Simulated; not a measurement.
**AlGaN2: the effect of functional**

The system is AlGaN2.

```xyz
4
Lattice="3.1028 0.0000 0.0000 -1.5514 2.6871 0.0000 0.0000 0.0000 5.0280" Properties=species:S:1:pos:R:3 pbc="T T T"
Ga    1.5514    0.8957    2.4998
Al    0.0000    0.0000    5.0243
N     0.0000    0.0000    3.1584
N     1.5514    0.8957    0.5621
```

The cell comes from a database or a generator and needn't be the stable form of this composition.

The cell isn't the ideal one: volume scaled by 0.96.

Alike in all runs:

```yaml
Program: an electronic-structure code
Task: single point
Potentials_or_basis: built-in PAW
k_mesh: 10 × 10 × 5
Occupations: fermi-dirac, width 0.05 eV
Spin: no spin polarisation
```

Q: One run gave: gap on the mesh 3.19 eV; pressure 3.3 GPa; largest force 0.18 eV/Å. Which functional did it use?
A. LDA
B. PBEsol
C. r2SCAN

A: A.

```tsv
functional	cutoff	gap on the mesh (eV)	pressure (GPa)	largest force (eV/Å)
r2SCAN	500 eV (not typed: the program's choice for these potentials)	3.69	8.6	0.07
LDA	420 eV (not typed: the program's choice for these potentials)	3.19	3.3	0.18
PBEsol	420 eV (not typed: the program's choice for these potentials)	3.11	8.9	0.13
```

Caveats: odd divisions of the mesh miss points on the zone boundary, where band edges often lie, so the gap on the mesh can be too wide; the PAW data sets come from PBE, with cores solved anew for the run's functional, which leaves a small shift of forces and pressure.

Wall times with 4 atoms in the input: LDA single point, 2.4 s; PBEsol single point, 2.4 s; r2SCAN single point, 6.4 s. They ran on one thread of Intel Xeon at 2.3 GHz. Launch command: `dft run input.yaml --threads 1 --pin off --max-ram 3584MiB --backend cpu --events-out ev --progress --plain --runs-dir out`. This isn't a like-for-like benchmark. The hosts were shared with other jobs. The program was a development build.
